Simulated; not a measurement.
# YSi (CrB type): a single-point run

The task is a single-point run on YSi (CrB type). The structure is shown as the input types it.

Method: Kohn-Sham DFT, with the functional, basis and potentials that each input names.

**What is known from experiment.**

The structural and Fermi-surface data come from a crystal pulled by the Czochralski method from a melt slightly rich in silicon [1]. The room-temperature cell edges, refined by the Rietveld method from X-ray diffraction of crushed crystal, are 4.260 Å (a), 10.530 Å (b) and 3.830 Å (c), with Y and Si both on 4c sites [1]. This is the standard setting of Cmcm, with b the long axis. Thermal expansion makes these lengths larger than those of a static lattice, on average by roughly 0.1–0.2 %; zero-point motion adds a smaller expansion.

De Haas–van Alphen oscillations in the magnetization at 2 K show a pocket, α, for fields along all three principal axes, with frequencies of 21 T along [100], 36 T along [010] and 34 T along [001] [1]. Two further frequencies, 61 T (β) and 295 T (γ), appear only for the field along [010], which the source takes as a sign of an anisotropic Fermi surface [1]. All these orbits are small: even γ encloses only about 1 % of the area (2π)²/ac. The calculated frequencies will therefore be sensitive to small shifts of the bands or the Fermi level, and to the choice between a room-temperature and a low-temperature cell.

Cyclotron masses were obtained by fitting the thermal damping of the oscillations with the Lifshitz–Kosevich expression. For α they are 0.069 ± 0.001 mₑ with the field along [100] and 0.096 ± 0.004 mₑ along [001]; along [010], β has 0.097 ± 0.002 mₑ and γ 0.162 ± 0.002 mₑ [1]. Electron–phonon coupling by itself raises such masses above the bare band masses, yet the source's calculated masses for α along [100] (0.082 mₑ) and for β (0.162 mₑ) are larger than the measured ones, so the differences between measurement and calculation can't be read simply as that coupling [1].

Sources

[1] "Fermi surface studies of a non-trivial topological compound YSi" (2021, arXiv:2102.04113)

This is context; the session makes no direct comparison.

### Step 1. The structure to begin with

It takes space group Cmcm (No. 63, orthorhombic). Conventional cell: a = 4.234 Å, b = 10.469 Å, c = 3.800 Å, α = 90.00°, β = 90.00°, γ = 90.00°. Around Y (site symmetry m2m) lie 7 Si at 2.92 to 3.10 Å. Si (site symmetry m2m) has 2 Si at 2.48 Å and 7 Y at 2.92 to 3.10 Å as nearest neighbours.

Structure file:

```
CELL_PARAMETERS angstrom
2.11677 -5.23438 0.00000
2.11677 5.23438 0.00000
0.00000 0.00000 3.80005
ATOMIC_POSITIONS crystal
Y 0.85926 0.14074 0.25000
Y 0.14074 0.85926 0.75000
Si 0.57599 0.42401 0.25000
Si 0.42401 0.57599 0.75000
```

### Step 2. The calculation

Input file input.yaml:

```yaml
crystal:
  lattice:
    - [2.1167717456, -5.2343844046, 0.0]
    - [2.1167717456, 5.2343844046, 0.0]
    - [0.0, 0.0, 3.8000523625]
  atoms:
    - { symbol: "Y", position: [0.8592574897, 0.1407425103, 0.25] }
    - { symbol: "Y", position: [0.1407425103, 0.8592574897, 0.75] }
    - { symbol: Si, position: [0.5759909626, 0.4240090374, 0.25] }
    - { symbol: Si, position: [0.4240090374, 0.5759909626, 0.75] }
basis:
  ecutwfc: 420
  ecutrho_ratio: 4
kpoints:
  mp_grid: { grid: [8, 8, 8] }
hamiltonian:
  xc: scan0x
scf:
  occupations: { method: gaussian, width: 0.05 }
  max_iter: 60
output:
  forces: true
  stress: true
```

Launch:

```console
$ dft run input.yaml --threads 4 --pin off --max-ram 4096MiB --backend cpu --events-out ev --progress --plain --runs-dir out
```

Standard output:

```text
Error: YAML parse error: error: line 17 column 7: hamiltonian.xc: unknown variant `scan0x`, expected one of `lda`, `lda-pw`, `pw92`, `pbe`, `pbesol`, `rpbe`, `revpbe`, `blyp`, `pbe0`, `revpbe0`, `b3lyp`, `b3lyp5`, `hse06`, `wpbeh`, `hiss`, `lc_wpbe`, `cam_b3lyp`, `hf`, `r2scan`, `r2scanh`, `r2scan0`, `r2scan50`
  --> <input>:17:7
   |
15 |   mp_grid: { grid: [8, 8, 8] }
16 | hamiltonian:
17 |   xc: scan0x
   |       ^ hamiltonian.xc: unknown variant `scan0x`, expected one of `lda`, `lda-pw`, `pw92`, `pbe`, `pbesol`, `rpbe`, `revpbe`, `blyp`, `pbe0`, `revpbe0`, `b3lyp`, `b3lyp5`, `hse06`, `wpbeh`, `hiss`, `lc_wpbe`, `cam_b3lyp`, `hf`, `r2scan`, `r2scanh`, `r2scan0`, `r2scan50`
18 | scf:
19 |   occupations: { method: gaussian, width: 0.05 }
   |
```

Wall time 0.02 s (4 threads, shared host); peak memory 0.07 GiB.

### Step 3. Diagnosis

Nothing was computed: the input was turned down at the start. It says: «line 17 column 7: hamiltonian.xc: unknown variant `scan0x`, expected one of `lda`, `lda-pw`, `pw92`, `pbe`, `pbesol`, `rpbe`, `revpbe`, `blyp`, ...»

The suspect setting: hamiltonian.xc is scan0x. No functional of that name is defined in this program.

Fix: set hamiltonian.xc to pbesol. Any name on the list would pass the check; a listed functional of a like name need not be the same functional.

### Step 4. The mended run

Besides the cure, the input differs in scf.max_iter, kpoints.band_path, scf.n_extra_bands, output requests.

input.yaml: that of step 2 with these lines changed.

```diff
@@ -15,7 +15,14 @@
   mp_grid: { grid: [8, 8, 8] }
+  band_path:
+    path:
+      - [[0.0, 0.0, 0.0], [-0.5, 0.5, 0.0], [-0.29088433, 0.70911567, 0.0]]
+      - [[0.29088433, 0.29088433, 0.0], [0.0, 0.0, 0.0], [0.0, 0.0, 0.5], [0.29088433, 0.29088433, 0.5]]
+      - [[-0.29088433, 0.70911567, 0.5], [-0.5, 0.5, 0.5], [-0.5, 0.5, 0.0]]
+      - [[0.0, 0.0, 0.0], [0.0, 0.5, 0.0], [0.0, 0.5, 0.5], [0.0, 0.0, 0.5], [-0.5, 0.5, 0.5]]
+    npoints: 14
 hamiltonian:
-  xc: scan0x
+  xc: pbesol
 scf:
   occupations: { method: gaussian, width: 0.05 }
-  max_iter: 60
+  n_extra_bands: 15
 output:
@@ -23 +30,9 @@
   stress: true
+  eigenvalues: true
+  populations: true
+  dos: { projected: true, de: 0.02, nscf_kmesh: { grid: [12, 12, 12] } }
+  bader: false
+  write_density: true
+  write_potential: true
+  elf: true
+  volumetric_format: npy
```

Launch:

```console
$ dft run input.yaml --threads 4 --pin off --max-ram 4096MiB --backend cpu --events-out ev --progress --plain --runs-dir out
```

Excerpt of the output:

```text
[...]
Basis set: ecut = 420 eV, 1671 PW (Γ), exchange–correlation on 80×80×54 points (8 copies of the dense FFT grid, shifted against one another)
[...]
k-points: 105 of 512
[...]
SCF iter   1: F=—  HF=-8836.856963 eV  |F-HF|=—  |Δ(HF+E_count)|=         —  Δρ=3.33e-3  dr2=1.70e-2  ethr=1.77e-3  ⟨swp⟩=5.0  Hψ=14458  notcnv=0  defer=194
preconditioner: auto → Kerker (q_TF=auto, 2.297 Å⁻¹)  [metal: Δε(μ)=0.041 eV  Ē_g=8.753 eV  σ=0.050 eV  W_gap=0.40  n_scr=12 (ndim 8)  ℏωp=15.1 eV  f_vac=0.000  D(μ)=1.21/eV (n_scr^D=6)]
SCF iter   2: F=—  HF=-8836.853962 eV  |F-HF|=—  |Δ(HF+E_count)|=   3.00e-3  Δρ=1.96e-3  dr2=5.95e-3  ethr=5.67e-5  ⟨swp⟩=1.0  Hψ=3990  notcnv=0  defer=632
[...]
SCF iter   5: F=—  HF=-8836.852685 eV  |F-HF|=—  |Δ(HF+E_count)|=   3.14e-6  Δρ=1.73e-5  dr2=3.00e-7  ethr=3.31e-8  ⟨swp⟩=2.4  Hψ=2925  notcnv=0  defer=632
SCF iter   6: F=-8836.852685 eV  HF=-8836.852685 eV  |F-HF|=1.80e-9  |Δ(HF+E_count)|=   2.50e-8  Δρ=2.84e-6  dr2=6.44e-9  ethr=3.33e-10  ⟨swp⟩=12.6  Hψ=21119  notcnv=0
[...]
SCF converged after 6 iterations
Free energy (F): -8836.852685 eV
[...]
E sigma→0 (E₀):  -8836.851775 eV
[...]
Fermi energy:    10.753660 eV
[...]
  P = ⅓ Tr σ = 0.0121 GPa (0.121 kbar)
[...]
```

Run time: 23 s. Hardware: 4 threads of an Arm CPU, shared host; peak memory 0.73 GiB.

The maps below are laid out on this run's own conventional cell (a, b, c = 4.234, 10.469, 3.800 Å).

Density in a lattice plane of the grid's cell (edges 10.47 and 3.80 Å, at 0.000 of the third edge), which holds Y and Si.

Ten even steps from ' ' (0.06 e/Å³) to '@' (3.66 e/Å³):
```
                                      ::##%%==  
                                      ++@@@@##..
                                      ::##%%==  
      ....                              ....    
    ==%%##::                                    
  ..##@@@@++                                    
    ==%%##::                                    
      ....                              ....    
```
Columns run along the first of these edges and rows up along the second, over one cell in 24 and 8 even steps from the bottom left corner. Atoms in the plane (fractional): Y at (0.14, 0.25), Y at (0.86, 0.75), Si at (0.42, 0.25), Si at (0.58, 0.75).

ELF in the same plane.

Ten even steps from ' ' (0.09) to '@' (0.85):
```
  ..        --++++==++**%%==--##@@++  %%@@@@@@..
  ----::..--++++--::::==++..++++@@==..@@##++@@==
  ..        --++++==++**%%==--##@@++  %%@@@@@@..
    ..++++..  ++%%%%##%%@@%%##%%%%++  ..++++..  
  ..@@@@@@%%  ++@@##--==%%**++==++++--        ..
  ==@@++##@@..==@@++++..++==::::--++++--..::----
  ..@@@@@@%%  ++@@##--==%%**++==++++--        ..
    ..++++..  ++%%%%##%%@@%%##%%%%++  ..++++..  
```
Columns run along the first of these edges and rows up along the second, over one cell in 24 and 8 even steps from the bottom left corner. Atoms in the plane (fractional): Y at (0.14, 0.25), Y at (0.86, 0.75), Si at (0.42, 0.25), Si at (0.58, 0.75).

Both are smooth fields of the valence electrons: close to the nuclei they are not physical.

The highest ELF values outside the cores: 0.85 beside Si, off the lines to its neighbours, 1.0 Å from Si; 0.80 on the Si–Si line, 1.2 Å from Si; 0.53 between the atoms, 2.3 Å from Y.

### Step 5. Summary of results

| quantity | value |
| --- | --- |
| first try | refused |
| cause | unknown functional or method |
| second try | converged, 6 SCF cycles |
| energy (zero set by the potentials) | -8836.8527 eV |
| pressure | 0.01 GPa |
| gap on the mesh | none (metal on this mesh) |
| largest force | 0.008 eV/Å |

**Reading.** The second try converges in 6 SCF cycles. The largest force in the second run is 0.008 eV/Å, so the atoms are close to their relaxed places.
